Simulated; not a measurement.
BW2:

```xyz
6
Lattice="-2.7840 2.7840 2.3720 2.7840 -2.7840 2.3720 2.7840 2.7840 -2.3720" Properties=species:S:1:pos:R:3 pbc="T T T"
W     0.9421    1.8419    2.3720
W     1.8419   -0.9421    2.3720
W     1.8419    0.9421    0.0000
W     0.9421    3.7261    0.0000
B     0.0000    0.0000    3.5580
B     0.0000    0.0000    1.1860
```

Program: an electronic-structure code. Alike in all runs: task band structure; potentials or basis built-in PAW; no spin polarisation; cell as given; k mesh 5 × 5 × 5; smearing fermi-dirac 0.05 eV.

Task: Order these runs on this cell by their pressure, lowest first.
A. level revPBE; cutoff (eV) 420
B. level BLYP; cutoff (eV) 420
C. level r2SCAN; cutoff (eV) 500
D. level PBEsol; cutoff (eV) 420
E. level LDA; cutoff (eV) 420

Result: E (-9.2 GPa), D (-3.4 GPa), C (0.2 GPa), A (7.7 GPa), B (15.4 GPa).

Caveats: the PAW data sets come from PBE, with cores solved anew for the run's functional, which leaves a small shift of forces and pressure.

Wall times with 6 atoms in the input: PBEsol band structure, 12 s; BLYP band structure, 12 s; LDA band structure, 19 s; revPBE band structure, 19 s; r2SCAN band structure, 38 s. They ran on 2 threads of Arm Neoverse N1. Each time covers all that its run computed. The hosts were shared, and the program was a development build.
